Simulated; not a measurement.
Cell and atoms are relaxed with the symmetry kept. Start:

```cif
data_structure
_symmetry_space_group_name_H-M 'P6_3/mmc'
_symmetry_Int_Tables_number 194
_cell_length_a 3.4600
_cell_length_b 3.4600
_cell_length_c 25.1800
_cell_angle_alpha 90.000
_cell_angle_beta 90.000
_cell_angle_gamma 120.000
_cell_volume 261.06
loop_
_atom_site_label
_atom_site_type_symbol
_atom_site_symmetry_multiplicity
_atom_site_Wyckoff_symbol
_atom_site_fract_x
_atom_site_fract_y
_atom_site_fract_z
_atom_site_occupancy
Ta1 Ta 2 b 0.00000 0.00000 0.25000 1
Ta2 Ta 2 a 0.00000 0.00000 0.00000 1
Se1 Se 4 f 0.66667 0.33333 0.18400 1
Se2 Se 4 f 0.33333 0.66667 0.06500 1
```

Theory: DFT PBE+D3(BJ), scalar-relativistic, plane waves, PAW.

Cutoff 420 eV; k points 12×12×2 on the computed 12-atom cell (Γ-centred); Gaussian smearing, width 0.10 eV; no spin polarisation.

What does it relax to?

The volume falls by 0.88 Å³/atom to 20.87 Å³/atom, and the energy falls by 6.7 meV/atom. Final structure:
```
Ta Se
1.0
     3.43172    0.00000    0.00000
    -1.71586    2.97195    0.00000
     0.00000    0.00000   24.55619
Ta Se
4 8
Direct
  0.00000 0.00000 0.25000
  0.00000 0.00000 0.75000
  0.00000 0.00000 0.00000
  0.00000 0.00000 0.50000
  0.66667 0.33333 0.18189
  0.33333 0.66667 0.68189
  0.66667 0.33333 0.31811
  0.33333 0.66667 0.81811
  0.33333 0.66667 0.06812
  0.66667 0.33333 0.56812
  0.33333 0.66667 0.43188
  0.66667 0.33333 0.93188
```

Spin–orbit coupling is left out, which can shift energies with elements as heavy as these.

Cost: 1 run of about 7.4 core-minutes, on Arm Neoverse V2 (shared hosts).